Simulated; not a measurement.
# TiSi: scans of the energy surface

The task, for TiSi: map the energy as every Si atom is pushed off its site and map the energy as atom 1 (Ti) is pushed off its site.

Method: DFT r2SCAN, scalar-relativistic, plane waves, PAW.

1 further run of the same task is left out (set aside as unsound or not needed). Runs told in other sessions of the task aren't counted.

**1. The system as given**

Symmetry: Pnma, No. 62, orthorhombic system. The conventional cell has a = 6.502 Å, b = 3.635 Å, c = 4.988 Å, α = 90.00°, β = 90.00°, γ = 90.00°. Ti (site symmetry m) has 7 Si at 2.56 to 2.75 Å in its first shell of neighbours. Si (site symmetry m) has 2 Si at 2.39 Å and 7 Ti at 2.56 to 2.75 Å in its first shell of neighbours.

As a file:

```
CELL_PARAMETERS angstrom
6.50165 0.00000 0.00000
0.00000 3.63548 0.00000
0.00000 0.00000 4.98819
ATOMIC_POSITIONS crystal
Ti 0.67599 0.25000 0.37139
Ti 0.32401 0.75000 0.62861
Ti 0.82401 0.75000 0.87139
Ti 0.17599 0.25000 0.12861
Si 0.54389 0.25000 0.85535
Si 0.45611 0.75000 0.14465
Si 0.95611 0.75000 0.35535
Si 0.04389 0.25000 0.64465
```

It goes back to an entry of the Materials Project, which need not be the stable form.

This cell was relaxed beforehand with the same method: volume 14.74 Å³/atom, gap on the mesh none (metal).

**2. The reference cell**

The reference gives a free energy of -12580.1881 eV, pressure 0.01 GPa, largest force 0.011 eV/Å and gap on the mesh none (metal). It was computed beforehand with the settings of the runs below.

**3. The scan: shifting one sublattice**

Every Si atom is moved by x along the Cartesian unit vector (0.707, -0.707, 0.000); the cell and all other atoms stay fixed. Forces below are components along that vector, summed over the moved atoms.

**4. Point x = -0.200 Å**

Contents of input.yaml:

```yaml
crystal:
  lattice:
    - [6.5016463517, 0.0, 0.0]
    - [0.0, 3.6354765973, 0.0]
    - [0.0, 0.0, 4.9881882431]
  atoms:
    - { symbol: Ti, position: [0.6759929502, 0.25, 0.3713850053] }
    - { symbol: Ti, position: [0.3240070498, 0.75, 0.6286149947] }
    - { symbol: Ti, position: [0.8240070498, 0.75, 0.8713850053] }
    - { symbol: Ti, position: [0.1759929502, 0.25, 0.1286149947] }
    - { symbol: Si, position: [0.5221358245, 0.2889003622, 0.8553462998] }
    - { symbol: Si, position: [0.4343609307, 0.7889003622, 0.1446537002] }
    - { symbol: Si, position: [0.9343609307, 0.7889003622, 0.3553462998] }
    - { symbol: Si, position: [0.0221358245, 0.2889003622, 0.6446537002] }
basis:
  ecutwfc: 500
kpoints:
  mp_grid: { grid: [6, 12, 8] }
hamiltonian:
  xc: r2scan
scf:
  occupations: { method: gaussian, width: 0.15 }
output:
  forces: true
  stress: true
  eigenvalues: true
```

Started as:

```console
> dft run input.yaml --threads 2 --pin off --max-ram 5120MiB --backend cpu --events-out ev --progress --plain --runs-dir out
```

Standard output, shortened:

```text
Warning: RAYON_NUM_THREADS=2 ignored (pool sized by the plan → 2); use --threads N
[...]
Pseudopotentials: kind: paw
Pseudopotential: Ti, paw, valence charge 12, recommended cutoff 500 eV (meta_gga), Ti.paw
Pseudopotential: Si, paw, valence charge 4, recommended cutoff 500 eV (meta_gga), Si.paw
Functional definition: r2SCAN
[...]
Crystal: 8 atoms, lattice volume = 117.904 Å³
Basis set: ecut = 500 eV, 2993 PW (Γ), exchange–correlation on 192×108×160 points (64 copies of the dense FFT grid, shifted against one another)
Bands: 40, of which v1, the nominal top of the filled ones, is band 32 counted from 1 (31 counted from 0)
Symmetry: 2 space group operations
Space group: Pc (ITA 7), of the structure as read, at distance tolerance 4.9e-5 Å
k-points: 190 of 576 (time reversal used)
[...]
SCF iter   1: F=—  HF=-12579.269237 eV  |F-HF|=—  |Δ(HF+E_count)|=         —  Δρ=1.15e-2  dr2=1.34e-1  dr2_τ=8.66e-2  ethr=1.77e-3  ⟨swp⟩=5.6  Hψ=32076  notcnv=0
[...]
SCF iter   8: F=-12579.404284 eV  HF=-12579.404284 eV  |F-HF|=1.61e-8  |Δ(HF+E_count)|=   1.49e-7  Δρ=4.91e-6  dr2=3.73e-8  dr2_τ=2.01e-9  ethr=1.56e-10  ⟨swp⟩=8.8  Hψ=32852  notcnv=0
[...]
SCF converged after 8 iterations
Free energy (F): -12579.404284 eV
[...]
E sigma→0 (E₀):  -12579.392463 eV
Entropy (-TS):   -0.023642 eV (-2.955 meV/atom)
Fermi energy:    13.056851 eV
[...]
--- Forces (eV/Å), atoms counted from 1 ---
  atom   1  Ti    -1.61867581     1.46169875    -0.17305450
  atom   2  Ti    -1.30456537     1.28520811    -0.37640927
  atom   3  Ti    -1.30456537     1.28520811     0.37640927
  atom   4  Ti    -1.61867581     1.46169875     0.17305450
  atom   5  Si     1.45449275    -1.32169049     0.21897819
  atom   6  Si     1.46875964    -1.42521089     0.03551349
  atom   7  Si     1.46875964    -1.42521089    -0.03551349
  atom   8  Si     1.45449275    -1.32169049    -0.21897819
[...]
--- Stress (GPa, compression-positive) ---
        3.190432      -2.841945      -0.000000
       -2.841945       2.935182       0.000000
       -0.000000       0.000000       1.351837
  P = ⅓ Tr σ = 2.4925 GPa (24.925 kbar)
--- Band table (eV; the first three rows and the last of 190) ---
[...]
```

Run time: 1.9 min. Hardware: 2 threads of Arm Neoverse V1, shared host; peak memory 1.1 GiB.

**5. Point x = 0.150 Å**

Changes to input.yaml since step 4:

```diff
@@ -10,6 +10,6 @@
     - { symbol: Ti, position: [0.1759929502, 0.25, 0.1286149947] }
-    - { symbol: Si, position: [0.5221358245, 0.2889003622, 0.8553462998] }
-    - { symbol: Si, position: [0.4343609307, 0.7889003622, 0.1446537002] }
-    - { symbol: Si, position: [0.9343609307, 0.7889003622, 0.3553462998] }
-    - { symbol: Si, position: [0.0221358245, 0.2889003622, 0.6446537002] }
+    - { symbol: Si, position: [0.5602011637, 0.2208247284, 0.8553462998] }
+    - { symbol: Si, position: [0.4724262699, 0.7208247284, 0.1446537002] }
+    - { symbol: Si, position: [0.9724262699, 0.7208247284, 0.3553462998] }
+    - { symbol: Si, position: [0.0602011637, 0.2208247284, 0.6446537002] }
 basis:
```

Started as:

```console
> dft run input.yaml --threads 2 --pin off --max-ram 5120MiB --backend cpu --events-out ev --progress --plain --runs-dir out
```

Standard output, shortened:

```text
Warning: RAYON_NUM_THREADS=2 ignored (pool sized by the plan → 2); use --threads N
[...]
[... 4 set-up lines as earlier in the session ...]
[...]
Crystal: 8 atoms, lattice volume = 117.904 Å³
Basis set: ecut = 500 eV, 2993 PW (Γ), exchange–correlation on 192×108×160 points (64 copies of the dense FFT grid, shifted against one another)
Bands: 40, of which v1, the nominal top of the filled ones, is band 32 counted from 1 (31 counted from 0)
[... 2 set-up lines as earlier in the session ...]
k-points: 190 of 576 (time reversal used)
[...]
SCF converged after 8 iterations
Free energy (F): -12579.751626 eV
[...]
E sigma→0 (E₀):  -12579.740025 eV
Entropy (-TS):   -0.023203 eV (-2.900 meV/atom)
Fermi energy:    13.063934 eV
[...]
--- Forces (eV/Å), atoms counted from 1 ---
  atom   1  Ti     0.98597544    -0.96085392     0.25667136
  atom   2  Ti     1.16326055    -1.05838240     0.13653322
  atom   3  Ti     1.16326055    -1.05838240    -0.13653322
  atom   4  Ti     0.98597544    -0.96085392    -0.25667136
  atom   5  Si    -1.07536516     1.03773664    -0.04008175
  atom   6  Si    -1.07388210     0.98149569    -0.13219664
  atom   7  Si    -1.07388210     0.98149569     0.13219664
  atom   8  Si    -1.07536516     1.03773664     0.04008175
[...]
--- Stress (GPa, compression-positive) ---
        1.828612      -1.583507      -0.000000
       -1.583506       1.582792       0.000000
       -0.000000       0.000000       0.792025
  P = ⅓ Tr σ = 1.4011 GPa (14.011 kbar)
--- Band table (eV; the first three rows and the last of 190) ---
[...]
```

It took 1.9 min on 2 threads of Arm Neoverse V1, shared host; peak memory 1.1 GiB.

**6. x = -0.100 Å**

Changes to input.yaml since step 5:

```diff
@@ -10,6 +10,6 @@
     - { symbol: Ti, position: [0.1759929502, 0.25, 0.1286149947] }
-    - { symbol: Si, position: [0.5602011637, 0.2208247284, 0.8553462998] }
-    - { symbol: Si, position: [0.4724262699, 0.7208247284, 0.1446537002] }
-    - { symbol: Si, position: [0.9724262699, 0.7208247284, 0.3553462998] }
-    - { symbol: Si, position: [0.0602011637, 0.2208247284, 0.6446537002] }
+    - { symbol: Si, position: [0.5330116357, 0.2694501811, 0.8553462998] }
+    - { symbol: Si, position: [0.4452367419, 0.7694501811, 0.1446537002] }
+    - { symbol: Si, position: [0.9452367419, 0.7694501811, 0.3553462998] }
+    - { symbol: Si, position: [0.0330116357, 0.2694501811, 0.6446537002] }
 basis:
```

Started as:

```console
> dft run input.yaml --threads 2 --pin off --max-ram 5120MiB --backend cpu --events-out ev --progress --plain --runs-dir out
```

Standard output, shortened:

```text
[...]
SCF converged after 8 iterations
Free energy (F): -12579.995505 eV
[...]
E sigma→0 (E₀):  -12579.984043 eV
Entropy (-TS):   -0.022924 eV (-2.865 meV/atom)
Fermi energy:    13.068925 eV
[...]
--- Forces (eV/Å), atoms counted from 1 ---
  atom   1  Ti    -0.74721189     0.68491171    -0.09477208
  atom   2  Ti    -0.66521717     0.64210404    -0.15833404
  atom   3  Ti    -0.66521717     0.64210404     0.15833404
  atom   4  Ti    -0.74721189     0.68491171     0.09477208
  atom   5  Si     0.70842653    -0.65132042     0.06760709
  atom   6  Si     0.70400948    -0.67569302     0.03854532
  atom   7  Si     0.70400948    -0.67569302    -0.03854532
  atom   8  Si     0.70842653    -0.65132042    -0.06760709
[...]
--- Stress (GPa, compression-positive) ---
        0.862155      -0.698885      -0.000000
       -0.698884       0.630570       0.000000
       -0.000000       0.000000       0.391394
  P = ⅓ Tr σ = 0.6280 GPa (6.280 kbar)
--- Band table (eV; the first three rows and the last of 190) ---
[...]
```

Run time: 1.9 min. Hardware: 2 threads of Arm Neoverse V1, shared host; peak memory 1.1 GiB.

**7. Point x = 0.050 Å**

Changes to input.yaml since step 6:

```diff
@@ -10,6 +10,6 @@
     - { symbol: Ti, position: [0.1759929502, 0.25, 0.1286149947] }
-    - { symbol: Si, position: [0.5330116357, 0.2694501811, 0.8553462998] }
-    - { symbol: Si, position: [0.4452367419, 0.7694501811, 0.1446537002] }
-    - { symbol: Si, position: [0.9452367419, 0.7694501811, 0.3553462998] }
-    - { symbol: Si, position: [0.0330116357, 0.2694501811, 0.6446537002] }
+    - { symbol: Si, position: [0.5493253525, 0.2402749095, 0.8553462998] }
+    - { symbol: Si, position: [0.4615504587, 0.7402749095, 0.1446537002] }
+    - { symbol: Si, position: [0.9615504587, 0.7402749095, 0.3553462998] }
+    - { symbol: Si, position: [0.0493253525, 0.2402749095, 0.6446537002] }
 basis:
```

Started as:

```console
> dft run input.yaml --threads 2 --pin off --max-ram 5120MiB --backend cpu --events-out ev --progress --plain --runs-dir out
```

Standard output, shortened:

```text
Warning: RAYON_NUM_THREADS=2 ignored (pool sized by the plan → 2); use --threads N
[...]
[... 4 set-up lines as earlier in the session ...]
[...]
Crystal: 8 atoms, lattice volume = 117.904 Å³
Basis set: ecut = 500 eV, 2993 PW (Γ), exchange–correlation on 192×108×160 points (64 copies of the dense FFT grid, shifted against one another)
Bands: 40, of which v1, the nominal top of the filled ones, is band 32 counted from 1 (31 counted from 0)
[... 2 set-up lines as earlier in the session ...]
k-points: 190 of 576 (time reversal used)
[...]
SCF converged after 8 iterations
Free energy (F): -12580.140161 eV
[...]
E sigma→0 (E₀):  -12580.128765 eV
Entropy (-TS):   -0.022791 eV (-2.849 meV/atom)
Fermi energy:    13.071818 eV
[...]
--- Forces (eV/Å), atoms counted from 1 ---
  atom   1  Ti     0.33716890    -0.32360300     0.07733249
  atom   2  Ti     0.36295209    -0.33422690     0.04649598
  atom   3  Ti     0.36295209    -0.33422690    -0.04649598
  atom   4  Ti     0.33716890    -0.32360300    -0.07733249
  atom   5  Si    -0.34672812     0.33191618    -0.02919786
  atom   6  Si    -0.35339451     0.32591294    -0.02129612
  atom   7  Si    -0.35339451     0.32591294     0.02129612
  atom   8  Si    -0.34672812     0.33191618     0.02919786
[...]
--- Stress (GPa, compression-positive) ---
        0.284893      -0.173979      -0.000000
       -0.173979       0.064767       0.000000
       -0.000000       0.000000       0.150793
  P = ⅓ Tr σ = 0.1668 GPa (1.668 kbar)
--- Band table (eV; the first three rows and the last of 190) ---
[...]
```

It took 2 min on 2 threads of Arm Neoverse V1, shared host; peak memory 1.1 GiB.

**8. Results of the scan**

The scan, with free energies counted from the undisturbed cell:

| x (Å) | ΔE (meV/cell) | force on the moved atoms (eV/Å) | pressure (GPa) |
| --- | --- | --- | --- |
| -0.200 | 783.8 | 8.019 | 2.5 |
| -0.100 | 192.6 | 3.874 | 0.6 |
| 0.000 | 0.0 | 0.000 | 0.0 |
| 0.050 | 47.9 | -1.920 | 0.2 |
| 0.150 | 436.5 | -5.895 | 1.4 |

**9. Setting up a one-atom displacement scan**

Atom 1 (Ti) is moved by x along the Cartesian unit vector (0.000, 0.000, 1.000); the cell and all other atoms stay fixed. Forces below are components along that vector, summed over the moved atoms. In a periodic cell its images move with it.

**10. At x = -0.100 Å**

Contents of input.yaml:

```yaml
crystal:
  lattice:
    - [6.5016463517, 0.0, 0.0]
    - [0.0, 3.6354765973, 0.0]
    - [0.0, 0.0, 4.9881882431]
  atoms:
    - { symbol: Ti, position: [0.6759929502, 0.25, 0.3513376464] }
    - { symbol: Ti, position: [0.3240070498, 0.75, 0.6286149947] }
    - { symbol: Ti, position: [0.8240070498, 0.75, 0.8713850053] }
    - { symbol: Ti, position: [0.1759929502, 0.25, 0.1286149947] }
    - { symbol: Si, position: [0.5438874469, 0.25, 0.8553462998] }
    - { symbol: Si, position: [0.4561125531, 0.75, 0.1446537002] }
    - { symbol: Si, position: [0.9561125531, 0.75, 0.3553462998] }
    - { symbol: Si, position: [0.0438874469, 0.25, 0.6446537002] }
basis:
  ecutwfc: 500
kpoints:
  mp_grid: { grid: [6, 12, 8] }
hamiltonian:
  xc: r2scan
scf:
  occupations: { method: gaussian, width: 0.15 }
output:
  forces: true
  stress: true
  eigenvalues: true
```

Started as:

```console
> dft run input.yaml --threads 2 --pin off --max-ram 5120MiB --backend cpu --events-out ev --progress --plain --runs-dir out
```

Standard output, shortened:

```text
Warning: RAYON_NUM_THREADS=2 ignored (pool sized by the plan → 2); use --threads N
[...]
[... 4 set-up lines as earlier in the session ...]
[...]
Crystal: 8 atoms, lattice volume = 117.904 Å³
Basis set: ecut = 500 eV, 2993 PW (Γ), exchange–correlation on 192×108×160 points (64 copies of the dense FFT grid, shifted against one another)
Bands: 40, of which v1, the nominal top of the filled ones, is band 32 counted from 1 (31 counted from 0)
[... 1 set-up line as earlier in the session ...]
Space group: Pm (ITA 6), of the structure as read, at distance tolerance 4.9e-5 Å
k-points: 182 of 576 (time reversal used)
[...]
SCF converged after 10 iterations
Free energy (F): -12580.128479 eV
[...]
E sigma→0 (E₀):  -12580.117136 eV
Entropy (-TS):   -0.022687 eV (-2.836 meV/atom)
Fermi energy:    13.071225 eV
[...]
--- Forces (eV/Å), atoms counted from 1 ---
  atom   1  Ti     0.23335082     0.00000000     1.17723031
  atom   2  Ti    -0.04463705    -0.00000000    -0.10729145
  atom   3  Ti     0.00221809     0.00000000    -0.11474809
  atom   4  Ti     0.05387307     0.00000000    -0.09290190
  atom   5  Si     0.00204406    -0.00000000    -0.57613441
  atom   6  Si    -0.22078869     0.00000000    -0.17817037
  atom   7  Si     0.03184058     0.00000000    -0.04414322
  atom   8  Si    -0.05789958    -0.00000000    -0.06383392
[...]
--- Stress (GPa, compression-positive) ---
       -0.006916      -0.000000       0.761120
       -0.000000       0.534873       0.000000
        0.761120       0.000000       0.183792
  P = ⅓ Tr σ = 0.2372 GPa (2.372 kbar)
--- Band table (eV; the first three rows and the last of 182) ---
[...]
```

It took 2.1 min on 2 threads of Arm Neoverse V1, shared host; peak memory 1.1 GiB.

**11. x = 0.080 Å**

Changes to input.yaml since step 10:

```diff
@@ -6,3 +6,3 @@
   atoms:
-    - { symbol: Ti, position: [0.6759929502, 0.25, 0.3513376464] }
+    - { symbol: Ti, position: [0.6759929502, 0.25, 0.3874228924] }
     - { symbol: Ti, position: [0.3240070498, 0.75, 0.6286149947] }
```

Started as:

```console
> dft run input.yaml --threads 2 --pin off --max-ram 5120MiB --backend cpu --events-out ev --progress --plain --runs-dir out
```

Standard output, shortened:

```text
Warning: RAYON_NUM_THREADS=2 ignored (pool sized by the plan → 2); use --threads N
[...]
[... 4 set-up lines as earlier in the session ...]
[...]
Crystal: 8 atoms, lattice volume = 117.904 Å³
Basis set: ecut = 500 eV, 2993 PW (Γ), exchange–correlation on 192×108×160 points (64 copies of the dense FFT grid, shifted against one another)
Bands: 40, of which v1, the nominal top of the filled ones, is band 32 counted from 1 (31 counted from 0)
[... 2 set-up lines as earlier in the session ...]
k-points: 182 of 576 (time reversal used)
[...]
SCF converged after 10 iterations
Free energy (F): -12580.150269 eV
[...]
E sigma→0 (E₀):  -12580.138744 eV
Entropy (-TS):   -0.023051 eV (-2.881 meV/atom)
Fermi energy:    13.074231 eV
[...]
--- Forces (eV/Å), atoms counted from 1 ---
  atom   1  Ti    -0.10622686     0.00000000    -0.96489992
  atom   2  Ti     0.03810619    -0.00000000     0.06657903
  atom   3  Ti     0.01214178    -0.00000000     0.11474905
  atom   4  Ti    -0.03788209     0.00000000     0.05209164
  atom   5  Si    -0.08050992    -0.00000000     0.47678382
  atom   6  Si     0.15059636     0.00000000     0.16030020
  atom   7  Si    -0.04258951     0.00000000     0.02372420
  atom   8  Si     0.06637200    -0.00000000     0.07065425
[...]
--- Stress (GPa, compression-positive) ---
        0.392498      -0.000000      -0.617056
       -0.000000      -0.563749       0.000000
       -0.617056       0.000000       0.628975
  P = ⅓ Tr σ = 0.1526 GPa (1.526 kbar)
--- Band table (eV; the first three rows and the last of 182) ---
[...]
```

Wall time 2 min (2 threads of Arm Neoverse V1, shared host); peak memory 1.1 GiB.

**12. x = -0.060 Å**

Changes to input.yaml since step 11:

```diff
@@ -6,3 +6,3 @@
   atoms:
-    - { symbol: Ti, position: [0.6759929502, 0.25, 0.3874228924] }
+    - { symbol: Ti, position: [0.6759929502, 0.25, 0.35935659] }
     - { symbol: Ti, position: [0.3240070498, 0.75, 0.6286149947] }
```

Started as:

```console
> dft run input.yaml --threads 2 --pin off --max-ram 5120MiB --backend cpu --events-out ev --progress --plain --runs-dir out
```

Standard output, shortened:

```text
Warning: RAYON_NUM_THREADS=2 ignored (pool sized by the plan → 2); use --threads N
[...]
[... 4 set-up lines as earlier in the session ...]
[...]
Crystal: 8 atoms, lattice volume = 117.904 Å³
Basis set: ecut = 500 eV, 2993 PW (Γ), exchange–correlation on 192×108×160 points (64 copies of the dense FFT grid, shifted against one another)
Bands: 40, of which v1, the nominal top of the filled ones, is band 32 counted from 1 (31 counted from 0)
[... 2 set-up lines as earlier in the session ...]
k-points: 182 of 576 (time reversal used)
[...]
SCF converged after 10 iterations
Free energy (F): -12580.166307 eV
[...]
E sigma→0 (E₀):  -12580.154962 eV
Entropy (-TS):   -0.022691 eV (-2.836 meV/atom)
Fermi energy:    13.071942 eV
[...]
--- Forces (eV/Å), atoms counted from 1 ---
  atom   1  Ti     0.12443691     0.00000000     0.71386845
  atom   2  Ti    -0.02532383    -0.00000000    -0.06798617
  atom   3  Ti     0.00147999    -0.00000000    -0.06560339
  atom   4  Ti     0.02920773     0.00000000    -0.05903774
  atom   5  Si     0.01667442    -0.00000000    -0.35167383
  atom   6  Si    -0.13061041     0.00000000    -0.10321718
  atom   7  Si     0.01961858     0.00000000    -0.03150094
  atom   8  Si    -0.03548468    -0.00000000    -0.03485468
[...]
--- Stress (GPa, compression-positive) ---
       -0.003026      -0.000000       0.453250
       -0.000000       0.258250       0.000000
        0.453250       0.000000       0.031853
  P = ⅓ Tr σ = 0.0957 GPa (0.957 kbar)
--- Band table (eV; the first three rows and the last of 182) ---
[...]
```

Run time: 2 min. Hardware: 2 threads of Arm Neoverse V1, shared host; peak memory 1.1 GiB.

**13. The scan collected**

The scan, with free energies counted from the undisturbed cell:

| x (Å) | ΔE (meV/cell) | force on the moved atoms (eV/Å) | pressure (GPa) |
| --- | --- | --- | --- |
| -0.100 | 59.6 | 1.177 | 0.2 |
| -0.060 | 21.8 | 0.714 | 0.1 |
| 0.000 | 0.0 | 0.010 | 0.0 |
| 0.080 | 37.8 | -0.965 | 0.2 |

**14. Results**

| quantity | value |
| --- | --- |
| force constant along x, from the points at -0.100, 0 and 0.050 Å (shifting one sublattice) | 38.52 eV/Å² for the 4 moved atoms together |
| force constant along x, from the points at -0.060, 0 and 0.080 Å (one-atom displacement scan) | 11.93 eV/Å² |

Shifting one sublattice: near the site the force constant is 38.52 eV/Å² for the 4 atoms together, 9.63 on average. No sampled point lies below the undisturbed cell. One-atom displacement scan: near the site the force constant is 11.93 eV/Å²; for the mass of Ti against a rigid frame that is a vibration of about 260 cm⁻¹. The undisturbed cell stays the lowest of the sampled points.
